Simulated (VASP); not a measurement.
DyN:

```xyz
2
Lattice="0.0000 2.4525 2.4525 2.4525 0.0000 2.4525 2.4525 2.4525 0.0000" Properties=species:S:1:pos:R:3 pbc="T T T"
Dy    0.0000    0.0000    0.0000
N     2.4525    2.4525    2.4525
```

```yaml
Program: VASP 6.6.1
Task: relaxation of cell and atoms
Functional: BLYP
Dispersion: D4
Potentials_or_basis: VASP PAW PBE potentials, release 64 (Dy, N)
Cutoff: 600 eV
k_mesh: 9 × 9 × 9
Occupations: fermi-dirac, width 0.05 eV
Spin: collinear spin, ferromagnetic start
Starting_moments: "[5.0, 0.0] μB"
```

At the start: pressure -4.3 GPa; volume 14.75 Å³/atom.

Task: Where does the relaxation end?

Result: Over 4 steps the energy falls by 153.5 meV/atom and the volume is 14.48 Å³/atom (-1.8 %); space group Fm-3m (No. 225, to 0.05 Å); moment 5.02 μB per cell.

Step by step:
```csv
step,energy change (eV),largest force (eV/Å),pressure (GPa),volume (Å³)
1,0.0000,0.0000,-4.30,29.50
2,-0.2823,0.0000,6.75,27.84
3,-0.3062,0.0000,1.14,28.83
4,-0.3069,0.0000,0.12,28.96
```

Final structure:
```
CELL_PARAMETERS angstrom
0.00000 2.43750 2.43750
2.43750 0.00000 2.43750
2.43750 2.43750 0.00000
ATOMIC_POSITIONS crystal
Dy 0.00000 0.00000 0.00000
N 0.50000 0.50000 0.50000
```

Caveat: the magnetic or orbital state may not be the lowest; the PAW data sets were made with another functional, which shifts forces and pressure a little; without U or exact exchange the f levels are misplaced, which can close gaps and shift moments and volumes; pairwise dispersion overbinds metals, which lowers pressure and volume.

Timing: the BLYP+D4 cell relaxation behind this (2 atoms in its input) needed 14 min on one MPI rank of Intel Xeon Platinum 8375C (Ice Lake). Command: `mpirun -np 1 vasp_std > vasp.out`. The host was shared with other jobs.
